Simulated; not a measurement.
The system is CaFe2As2.

```xyz
5
Lattice="0.0000 2.7476 5.9012 2.7440 0.0000 5.9012 2.7440 2.7476 0.0000" Properties=species:S:1:pos:R:3 pbc="T T T"
As    2.7440    2.7476    1.4607
As    2.7440    2.7476   10.3417
Fe    4.1160    4.1214    8.8518
Fe    1.3720    1.3738    2.9506
Ca    2.7440    2.7476    5.9012
```

The cell is a database's computed one.

Program: an electronic-structure code. Alike in all runs: task single point; level PBEsol; potentials or basis built-in PAW; cell as given; k mesh 7 × 7 × 7; cutoff (eV) 420; smearing fermi-dirac 0.05 eV. Hardware: 2 threads of Intel(R) Xeon(R) Platinum 8375C CPU @ 2.90GHz (Ice Lake), on a shared host.

Order these runs on this cell by their wall time, lowest first.
A. spin collinear, ferromagnetic start
B. spin collinear, random start
C. spin off

C (8.2 s), A (20 s), B (50 s).
